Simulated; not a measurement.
# SnO2 (I4_1/amd): a series of runs, part 2 of 2

Earlier steps stand in the parts before.

### Step 5. Band structure, RPBE

input.yaml reads:

```yaml
crystal:
  lattice:
    - [-2.0000686112, 2.0000686112, 5.1236788559]
    - [2.0000686112, -2.0000686112, 5.1236788559]
    - [2.0000686112, 2.0000686112, -5.1236788559]
  atoms:
    - { symbol: Sn, position: [0.0, 0.0, 0.0] }
    - { symbol: Sn, position: [0.75, 0.25, 0.5] }
    - { symbol: O, position: [0.54652259, 0.04652259, 0.5] }
    - { symbol: O, position: [0.20347741, 0.20347741, 0.0] }
    - { symbol: O, position: [0.95347741, 0.45347741, 0.5] }
    - { symbol: O, position: [0.79652259, 0.79652259, 0.0] }
hamiltonian:
  xc: rpbe
  pseudopotentials: { kind: paw }
kpoints:
  mp_grid: { grid: [9, 9, 9] }
  band_path:
    path:
      - [[0.0, 0.0, 0.0], [-0.5, 0.5, 0.0], [-0.5, 0.5, -0.0761896521], [-0.2880948261, 0.2880948261, -0.2880948261], [0.0, 0.0, 0.0], [0.5, 0.5, -0.5], [0.2880948261, 0.7119051739, -0.7119051739], [0.0, 0.5, -0.5], [-0.25, 0.75, -0.25], [0.0761896521, 0.9238103479, -0.5], [0.5, 0.5, -0.5]]
      - [[-0.5, 0.5, 0.0], [-0.25, 0.75, -0.25]]
    npoints: 14
scf:
  occupations: { method: fermi_dirac, width: 0.05 }
  n_extra_bands: 15
output:
  forces: true
  stress: true
  eigenvalues: true
  fatbands: false
```

Potentials or basis: built-in PAW.

Run with:

```sh
$ dft run input.yaml --threads 2 --pin off --max-ram 5632MiB --backend cpu --events-out ev --progress --plain --runs-dir out
```

The program printed:

```text
Warning: RAYON_NUM_THREADS=2 ignored (pool sized by the plan → 2); use --threads N
basis.fft_grid_basis auto: the FFT boxes are laid along the combinations [[1, 0, 1], [0, 1, 1], [0, 0, 1]] of the cell's own vectors, 4.000, 4.000 and 5.853 Å long. The dense box has 27×27×40 points. Along the cell's own vectors, as sized, it would have 40×40×40, 2.19 times as many. Of the 16 symmetry operations that the crystal satisfies within crystal.symmetry.tolerance (time reversal apart; of a slab, those that keep its plane) the dense box along the cell's own vectors carries 16, and the one as laid loses 14 of those. basis.fft_grid_basis: typed keeps the cell's own vectors: state it where this run's energies or levels are differenced outside the engine with another run's, or held beside a run that keeps those vectors.
scf.n_extra_bands = 15 over 26 filled bands (N_el = 52.0): the run solves 41 bands
Engine: dft, x86_64-unknown-linux-gnu
Pseudopotentials: kind: paw
Pseudopotential: Sn, paw, valence charge 14, recommended cutoff 420 eV (normal), Sn.paw
Pseudopotential: O, paw, valence charge 6, recommended cutoff 420 eV (normal), O.paw
Functional definition: RPBE
  parameter kappa = 0.804
  parameter beta = 0.06672455060314922
  exchange = rpbe_x(kappa = kappa, mu = beta*pi^2/3)
  correlation = pbe_c(beta = beta)
Crystal: 6 atoms, lattice volume = 81.984 Å³
Basis set: ecut = 420 eV, 1605 PW (Γ), FFT grids on a1+a3, a2+a3, a3, exchange–correlation on 54×54×80 points (8 copies of the dense FFT grid, shifted against one another)
Bands: 41, of which v1, the nominal top of the filled ones, is band 26 counted from 1 (25 counted from 0)
Symmetry: 16 space group operations
Space group: I41/amd (ITA 141), of the structure as read, at distance tolerance 4.3e-5 Å
k-points: 75 of 729
Non-local potential: Sn, projectors of the file, l = 0: 2, l = 1: 2, l = 2: 2, l = 3: 2
Non-local potential: O, projectors of the file, l = 0: 2, l = 1: 2, l = 2: 1
PAW form: soft (Blöchl's): semilocal exchange-correlation on the pseudo side does not see the compensation charge
PAW frozen core: Sn, regenerated for the run's functional, and the local potential with it (the file was generated under x = pbe(κ = 0.804, μ = 0.2195149727645171), c = pbe(β = 0.06672455060314922))
PAW frozen core: O, regenerated for the run's functional, and the local potential with it (the file was generated under x = pbe(κ = 0.804, μ = 0.2195149727645171), c = pbe(β = 0.06672455060314922))
PAW one-centre angular grid: Sn, 590 points (default); XC on 64 Gauss nodes
PAW one-centre angular grid: O, 110 points (default); XC on 64 Gauss nodes
Initial density: superposition of atomic densities (neutral atoms: chi_scale 0, normalization atom), corrected by the library's trained network
Initial wavefunctions: pseudopotential atomic-orbital guess
Functional: x = rpbe, c = pbe(β = 0.06672455060314922)
SCF iter   1: F=—  HF=-14341.629586 eV  |F-HF|=—  |Δ(HF+E_count)|=         —  Δρ=5.45e-3  dr2=1.96e-2  ethr=1.77e-3  ⟨swp⟩=5.6  Hψ=13595  notcnv=0  defer=303
preconditioner: auto → Resta (q_TF=auto, 2.529 Å⁻¹)  ε∞=2.6  [insulator: Δε(μ)=1.794 eV  Ē_g=23.249 eV  σ=0.050 eV  W_gap=1.00  n_scr=24 (ndim 8)  ℏωp=29.6 eV  f_vac=0.139  D(μ)=0.00/eV (n_scr^D=0)  ε∞_Penn≈2.6]
SCF iter   2: F=—  HF=-14341.627716 eV  |F-HF|=—  |Δ(HF+E_count)|=   1.87e-3  Δρ=2.36e-3  dr2=1.91e-3  ethr=3.77e-5  ⟨swp⟩=2.3  Hψ=5417  notcnv=0  defer=686
SCF iter   3: F=—  HF=-14341.628135 eV  |F-HF|=—  |Δ(HF+E_count)|=   4.18e-4  Δρ=8.84e-4  dr2=4.72e-4  ethr=3.67e-6  ⟨swp⟩=2.2  Hψ=4305  notcnv=0  defer=686
SCF iter   4: F=—  HF=-14341.628295 eV  |F-HF|=—  |Δ(HF+E_count)|=   1.61e-4  Δρ=1.65e-4  dr2=2.13e-5  ethr=9.09e-7  ⟨swp⟩=2.1  Hψ=3101  notcnv=0  defer=686
SCF iter   5: F=—  HF=-14341.628282 eV  |F-HF|=—  |Δ(HF+E_count)|=   1.34e-5  Δρ=5.54e-5  dr2=2.94e-6  ethr=4.10e-8  ⟨swp⟩=2.0  Hψ=3316  notcnv=0  defer=686
SCF iter   6: F=-14341.628290 eV  HF=-14341.628290 eV  |F-HF|=1.86e-7  |Δ(HF+E_count)|=   8.17e-6  Δρ=9.63e-6  dr2=5.08e-8  ethr=1.92e-10  ⟨swp⟩=12.0  Hψ=19871  notcnv=0
SCF 1 converged in 6 iterations: F = -14341.628290 eV  dr2 = 5.08e-8
NSCF: frozen V_eff on 156 k-points
SCF converged after 6 iterations
Free energy (F): -14341.628290 eV
Harris-Foulkes:  -14341.628290 eV  (|F-HF|=1.86e-7)
Internal energy: -14341.628290 eV  (E = F + TS)
E sigma→0 (E₀):  -14341.628290 eV
Fermi energy:    8.150919 eV
--- Per-component energies (eV) ---
  E_band       = -213.543494
  E_kinetic    = 1083.635811
  E_local      = -3562.703270  (includes V_loc(G=0)·N_el)
  E_nonlocal   = 129.749650
  E_hartree    = 1793.702524
  E_xc         = -1057.051990
  E_vxc        = -562.348767  (∫ρ·V_xc dr)
  E_paw        = -8951.709582  (= ΣΔE_a)
  E_vpaw       = -889.281101  (= ΣTr[D̂ρ^β])
  E_aug_tail   = 0.009784  (compensation charges beyond the density's cutoff)
  E_ewald      = -3777.230168
  E_core_change = -0.031050  (= ΣΔE_core)
  E_smearing   = -0.000000  (= −TS)
  E_closure    = 0.000000  (closes the sum)
  Σ components = -14341.628290   (vs F -14341.628290, Δ=0.00e0)
--- Forces (eV/Å), atoms counted from 1 ---
  atom   1  Sn    -0.00000000     0.00000000     0.00000000
  atom   2  Sn    -0.00000000     0.00000000     0.00000000
  atom   3  O      0.00000000     0.00000000    -0.10722265
  atom   4  O      0.00000000    -0.00000000     0.10722265
  atom   5  O      0.00000000     0.00000000     0.10722265
  atom   6  O      0.00000000    -0.00000000    -0.10722265
  max |Σ_I F_I| component: 8.33e-17 eV/Å
--- Stress (GPa, compression-positive) ---
        9.592666      -0.000000       0.000000
       -0.000000       9.592666       0.000000
        0.000000       0.000000       9.133597
  P = ⅓ Tr σ = 9.4396 GPa (94.396 kbar)
--- Band table (eV; the first three rows and the last of 75) ---
  k-point 0: bands = ["-13.3067", "-13.2927", "-13.1603", "-12.5813", "-12.4948", "-12.4948", "-12.3572", "-12.3418", "-12.3418", "-12.3159", "-11.2839", "-8.6501", "-7.9833", "-7.7375", "2.3072", "2.4786", "2.4786", "3.1248", "3.7937", "3.7937", "5.4943", "6.1471", "6.5131", "6.5131", "6.7836", "6.7836", "8.9183", "12.8106", "16.9379", "17.1313", "17.3753", "18.9695", "18.9695", "19.7638", "19.7638", "20.0576", "21.3924", "22.2230", "22.4544", "22.4544", "25.3777"]
  k-point 1: bands = ["-13.2826", "-13.2379", "-13.1082", "-12.6125", "-12.4977", "-12.4862", "-12.3593", "-12.3560", "-12.3478", "-12.3173", "-11.1339", "-8.7546", "-8.0166", "-7.9327", "1.1547", "2.7868", "2.7910", "3.2053", "3.6781", "4.4793", "5.7405", "6.0079", "6.1053", "6.5467", "6.6100", "6.8489", "9.7015", "12.9063", "17.0936", "17.1368", "17.4269", "18.1883", "18.9569", "19.1173", "19.1740", "20.2566", "21.4510", "22.7906", "22.9363", "23.2517", "25.2994"]
  k-point 2: bands = ["-13.2178", "-13.0857", "-12.9624", "-12.6997", "-12.5070", "-12.4622", "-12.3668", "-12.3644", "-12.3633", "-12.3237", "-10.7334", "-9.0250", "-8.4174", "-8.1420", "0.1588", "2.0748", "2.6443", "3.5954", "4.8141", "5.3416", "5.5487", "5.6429", "6.1683", "6.2757", "6.6306", "6.9914", "11.1831", "13.2504", "16.7695", "16.8857", "17.2701", "17.6988", "18.1005", "18.4559", "19.3276", "19.6414", "22.8709", "23.0029", "23.9523", "24.3129", "24.8208"]
  k-point 74: bands = ["-13.4536", "-13.4351", "-12.6891", "-12.6429", "-12.5337", "-12.5179", "-12.3391", "-12.3389", "-12.3163", "-12.2984", "-10.3965", "-10.3927", "-7.6046", "-7.4634", "2.0192", "2.1373", "3.0566", "3.7819", "4.1417", "4.3880", "4.4870", "5.3594", "6.1711", "6.2387", "6.8447", "6.8580", "11.5436", "11.6774", "15.1966", "15.3517", "19.0947", "19.2072", "19.2461", "19.3181", "20.6219", "20.9565", "20.9795", "21.2090", "22.5785", "22.9215", "24.4444"]
```

Run time: 4 s. Hardware: 2 threads of AMD EPYC 9R45 (Zen 5), shared host; peak memory 0.55 GiB.

What came out:

* Free energy: -14341.6283 eV
* Pressure: 9.4 GPa
* Largest force: 0.107 eV/Å
* Band gap on the k mesh: 1.75 eV, indirect (least direct gap 2.13 eV)
* Band gap along the path: 1.75 eV, indirect (least direct gap 2.13 eV)

Forces in eV/Å, atoms in the order of the input:
```
Sn   0.000  0.000  0.000
Sn   0.000  0.000  0.000
O    0.000  0.000 -0.107
O    0.000  0.000  0.107
O    0.000  0.000  0.107
O    0.000  0.000 -0.107
```

Levels at the corners of the path, in eV from the valence-band top:
```tsv
point	band 22	band 23	band 24	band 25	band 26	band 27	band 28	band 29	band 30	band 31
Γ	-1.02	-0.65	-0.65	-0.38	-0.38	1.75	5.65	9.77	9.97	10.21
X	-0.86	-0.79	-0.79	-0.04	-0.04	7.46	7.46	7.87	7.87	8.86
Y	-1.11	-0.56	-0.56	-0.07	-0.07	6.95	6.95	8.19	8.19	9.05
S	-0.87	-0.68	-0.66	-0.42	-0.41	4.99	6.31	7.88	8.76	10.91
Γ	-1.02	-0.65	-0.65	-0.38	-0.38	1.75	5.65	9.77	9.97	10.21
Z	-2.70	-1.00	-1.00	-0.28	-0.28	4.34	4.34	8.03	8.03	12.16
S1	-0.87	-0.68	-0.66	-0.42	-0.41	4.99	6.31	7.88	8.76	10.91
N	-1.07	-0.76	-0.75	-0.55	-0.37	5.07	6.34	8.16	8.85	10.31
P	-1.16	-0.67	-0.67	0.00	0.00	7.41	7.41	8.18	8.18	8.54
Y1	-1.11	-0.56	-0.56	-0.07	-0.07	6.95	6.95	8.19	8.19	9.05
Z	-2.70	-1.00	-1.00	-0.28	-0.28	4.34	4.34	8.03	8.03	12.16
X	-0.86	-0.79	-0.79	-0.04	-0.04	7.46	7.46	7.87	7.87	8.86
P	-1.16	-0.67	-0.67	0.00	0.00	7.41	7.41	8.18	8.18	8.54
```

Caveat: the pressure holds a Pulay correction of +0.7 GPa for the finite cutoff; spin-orbit coupling is left out, which moves the levels of the heavy elements; the PAW data sets come from PBE, with cores solved anew for the run's functional, which leaves a small shift of forces and pressure.

### Step 6. The runs side by side

```tsv
level	spin	k mesh	gap on the mesh (eV)	pressure (GPa)	largest force (eV/Å)
PBE	SOC, no magnetisation	7 × 7 × 7	1.65	5.8	0.04
LDA	off	9 × 9 × 9	1.49	-3.9	0.19
PBEsol	SOC, no magnetisation	7 × 7 × 7	1.56	0.6	0.08
RPBE	off	9 × 9 × 9	1.75	9.4	0.11
```

Alike in all rows: task band structure; potentials or basis built-in PAW; cell as given; cutoff (eV) 420; smearing fermi-dirac 0.05 eV.

The pressure there spans -3.9 GPa (LDA) to 9.4 GPa (RPBE); a positive pressure means that this level wants a larger cell, a negative one a smaller.

Caveats: the PAW data sets come from PBE, with cores solved anew for the run's functional, which leaves a small shift of forces and pressure (some runs); spin-orbit coupling is left out, which moves the levels of the heavy elements (some runs).

Total energies depend on the potentials used, so only differences within one code and one set of settings carry meaning.
